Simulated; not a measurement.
Levels at Γ against strain in LiF

```yaml
crystal:
  lattice:
    - [0.00000, 2.01400, 2.01400]
    - [2.01400, 0.00000, 2.01400]
    - [2.01400, 2.01400, 0.00000]
  atoms:
    - { symbol: Li, position: [0.00000, 0.00000, 0.00000] }
    - { symbol: F, position: [0.50000, 0.50000, 0.50000] }
```

Atom numbers follow the list: Li1, F2.

The conventional cell has a = 4.028 Å, b = 4.028 Å, c = 4.028 Å, α = 90.00°, β = 90.00°, γ = 90.00°. Around Li (atom 1) lie 6 F at 2.01 Å. Around F (atom 2) lie 6 Li at 2.01 Å.

The cell is COD entry 1010990, as deposited and not checked against the literature; nothing was relaxed.

Method: DFT, PBE, all-electron LAPW, scalar-relativistic.

Settings: a Γ-centred 10×10×10 k mesh, Fermi–Dirac smearing of 0.03 eV, basis error target 1 meV/atom, no spin polarisation.

The cell is scaled evenly. Fractional coordinates are held (clamped ions).

Only quantities that a quadratic follows smoothly over the whole series are listed; rougher ones are left out.

```csv
ln(V/Vcell),direct gap at Γ (eV),smallest gap on mesh and path (eV)
-0.0619,9.638,9.637
-0.0202,9.249,9.248
-0.0101,9.157,9.156
0.0000,9.067,9.066
0.0100,8.980,8.979
0.0198,8.894,8.893
0.0392,8.728,8.728
0.0583,8.570,8.569
```

(1) Fit the series and give the slopes at zero strain.

(2) One run, at ln(V/Vcell) = -0.0408, is withheld. Predict its row.

## Answers

(1) Least-squares fits y = p0 + p1 x + p2 x² to the rows give direct gap at Γ (eV): p1 = -8.87, p2 = 5.7; smallest gap on mesh and path (eV): p1 = -8.86, p2 = 5.7. So dEg/dln V = -8.9 eV for the direct gap at Γ, the fundamental gap of this crystal. Semilocal gaps are too small, but their slopes carry over better.

(2) The fits give 9.439, 9.438; the run gave 9.439, 9.438.

Run times: 9 timed runs behind this (inputs of 2 atoms) took 3.3 to 4.5 s of wall time each (median 3.4 s), on one thread of Intel Xeon Platinum 8488C (Sapphire Rapids), where recorded. Launch command of the longest: `dft run input.yaml --threads 1 --pin off --max-ram 3072MiB --backend cpu --events-out ev --progress --plain --runs-dir out`. Some hosts were shared, so the times are rough. The program was a development build.
